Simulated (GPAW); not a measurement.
## TiS: single point with LDA+U

TiS:

```
Ti S
1.0
     3.26717    0.00000    0.00000
    -1.63359    2.82945    0.00000
     0.00000    0.00000    3.21706
Ti S
1 1
Direct
  0.66667 0.33333 0.00000
  0.00000 0.00000 0.50000
```

The cell comes from a database or a generator and needn't be the stable form of this composition.

```yaml
Program: GPAW 26.7.0
Task: single point
Functional: LDA
Potentials_or_basis: PAW data sets generated in the run's folder for this functional
Cutoff: 500 eV
Basis: pw
k_mesh: 8 × 8 × 7
Occupations: fermi-dirac, width 0.05 eV
Spin: no spin polarisation
Hubbard_terms: Ti d U = 4 eV
Maxiter: 120
Convergence: default
```

The pressure is -4.4 GPa and the band gap on the k mesh is none (metal or under the smearing width).

Stress tensor (GPa, compression positive):
```
-4.14  0.00  0.00
 0.00 -4.14  0.00
 0.00  0.00 -4.93
```

Levels at points of the mesh, in eV from the Fermi level:
```csv
k point,band 5,band 6,band 7,band 8,band 9,band 10,band 11,band 12,band 13,band 14
"(0.00, 0.00, 0.00)",-16.00,-3.36,-3.36,-3.04,-2.40,1.65,1.65,2.50,2.50,3.35
"(0.50, 0.50, 0.00)",-14.25,-7.83,-3.85,-3.30,-2.05,1.12,2.13,2.15,3.31,4.61
```

Wall time 17 s on 1 thread of Arm Neoverse V1 (shared host), peak memory 0.14 GiB.

Caveat: the cutoff is short for stress and forces, so pressures can be off by a GPa or more; U without spin polarisation on a metal has little footing.
